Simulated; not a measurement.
**Notes on YbIn$_{5}$Rh**

```
CELL_PARAMETERS angstrom
4.60974 0.00000 0.00000
0.00000 4.60974 0.00000
0.00000 0.00000 7.46555
ATOMIC_POSITIONS crystal
In 0.50000 0.50000 0.00000
Yb 0.00000 0.00000 0.00000
Rh 0.00000 0.00000 0.50000
In 0.50000 0.00000 0.30078
In 0.00000 0.50000 0.30078
In 0.50000 0.00000 0.69922
In 0.00000 0.50000 0.69922
```

Method: PBE, no spin polarisation; PAW, plane waves to 420 eV, 5×5×3 Γ-centred mesh, fermi-dirac occupations (width 0.1 eV), atoms fixed.

Q: What do density and ELF say about some of the short contacts?

A: Rh–In at 2.74 Å: least valence density 0.33 e/Å³ and ELF 0.29 there. In–In at 2.97 Å: least valence density 0.22 e/Å³ and ELF 0.32 there. Yb–In at 3.22 Å: least valence density 0.13 e/Å³ and ELF 0.14 there. These are pseudo-fields; inside the PAW spheres they differ from the all-electron ones.

Q: How is the charge shared?

A: Bader charges in e: Yb +1.18, In -0.44 to +0.05, Rh -0.96. In the mean Yb gives up most and Rh takes most.

Q: Is it stable against the elements?

A: -0.38 eV an atom against the elements' usual phases (free molecules for gases, crystals otherwise, with no correction for O₂ or N₂), so it is bound against them; other compounds may still compete. Relaxing would lower it.

Q: What happens at the Fermi level?

A: It is a metal, with about 3.2 states/eV a cell as the mean within 0.25 eV of the Fermi level, mostly In p (40 %), Yb f (27 %) and Yb d (14 %).

Q: Where is the largest force?

A: The largest is on In5 (and as large on other atoms): 0.14 eV/Å, components (0.00, 0.00, -0.14). It makes 123° with the line to a nearest neighbour, Rh3 at 2.74 Å.

Q: Is the cell too large or too small?

A: The pressure is 2.8 GPa (compression positive), so with the atoms held at these fractions the cell would first expand.

Origin: a database entry at a rescaled volume. Caveats: no spin polarisation, so a magnetic state may lie lower; f levels without a U or exact exchange are poorly placed.

The run behind this (7 atoms in its input) took 43 s (wall time) on one thread (processor not recorded). The program was a development build.
